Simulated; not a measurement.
**MgO2: single point with PBEsol**

MgO2:

```xyz
3
Lattice="1.6048 0.9265 3.4940 -1.6048 0.9265 3.4940 0.0000 -1.8530 3.4940" Properties=species:S:1:pos:R:3 pbc="T T T"
Mg    0.0000    0.0000    0.0000
O     0.0000    0.0000    5.9874
O     0.0000    0.0000    4.4945
```

The cell comes from a database or a generator and needn't be the stable form of this composition.

```json
{
  "Program": "unnamed code",
  "Task": "single point",
  "Functional": "PBEsol",
  "Potentials or basis": "all-electron LAPW, scalar-relativistic",
  "Cutoff": "552 eV (chosen from the basis error)",
  "Basis error allowed": "0.002 eV/atom",
  "k mesh": "6 × 6 × 6",
  "Occupations": "fermi-dirac, width 0.03 eV",
  "Spin": "no spin polarisation"
}
```

| Item | Value |
| --- | --- |
| Pressure | -4.8 GPa |
| Largest force | 0.301 eV/Å |
| Band gap on the k mesh | 2.24 eV, direct |

Forces in eV/Å, atoms in the order of the input:
```
Mg   0.000  0.000  0.000
O    0.000  0.000 -0.301
O    0.000  0.000  0.301
```

Stress tensor (GPa, compression positive):
```
-3.74  0.00  0.00
 0.00 -3.74  0.00
 0.00  0.00 -6.92
```

Levels at points of the mesh, in eV from the valence-band top:
| k point | band 9 | band 10 | band 11 | band 12 | band 13 | band 14 | band 15 | band 16 | band 17 |
| --- | --- | --- | --- | --- | --- | --- | --- | --- | --- |
| (0.00, 0.00, 0.00) | -7.70 | -3.32 | -3.32 | -0.81 | -0.81 | 4.47 | 4.80 | 11.99 | 13.80 |
| (0.00, 0.00, -0.50) | -6.68 | -6.06 | -3.66 | -1.27 | -1.13 | 4.13 | 8.50 | 10.12 | 12.43 |
| (0.00, -0.50, -0.50) | -6.05 | -5.38 | -4.34 | -2.17 | -0.13 | 3.48 | 7.70 | 10.90 | 12.24 |
| (-0.50, -0.50, -0.50) | -4.96 | -3.85 | -3.85 | 0.00 | 0.00 | 2.24 | 4.87 | 9.29 | 14.06 |

Wall time 4.5 s on 2 threads of Arm Neoverse V2, on a shared host, peak memory 0.31 GiB.

A k mesh can miss the band edges. Expect the measured gap to be larger: semilocal functionals such as PBEsol lack the derivative discontinuity.
